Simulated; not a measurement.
Space group Pm-3m (No. 221). a = 4.060 Å, b = 4.060 Å, c = 4.060 Å, α = 90.00°, β = 90.00°, γ = 90.00°
```json
{"atom": "Nb", "site": "3c", "symmetry": "4/mm.m", "x": "0.0000", "y": "0.5000", "z": "0.5000"}
{"atom": "Si", "site": "1a", "symmetry": "m-3m", "x": "0.0000", "y": "0.0000", "z": "0.0000"}
```

Equation of state of this Nb₃Si structure (not necessarily the ground state), with shape and atoms relaxed at each volume where symmetry leaves them free. It has no gap at any of these volumes. Method: DFT r2SCAN, scalar-relativistic, plane waves, PAW.

Cutoff 500 eV; k points 10×10×10 on the computed 4-atom cell (Γ-centred); Gaussian smearing, width 0.10 eV; no spin polarisation.

```
V (Å³/atom) E − E(largest V) (meV/atom) P (GPa)
     15.725                         6.55    12.85
     16.227                       -22.59     5.95
     16.729                       -31.60     0.00
     17.230                       -23.27    -5.13
     17.732                         0.00    -9.55
```

**Question.** Fit a third-order Birch–Murnaghan equation to E(V).

**Answer.** V0 = 16.73 Å³/atom, B0 = 184 GPa, B0' = 4.0.

Cost: 5 runs of about 1.7 core-minutes in all, on Arm Neoverse V1 (shared hosts).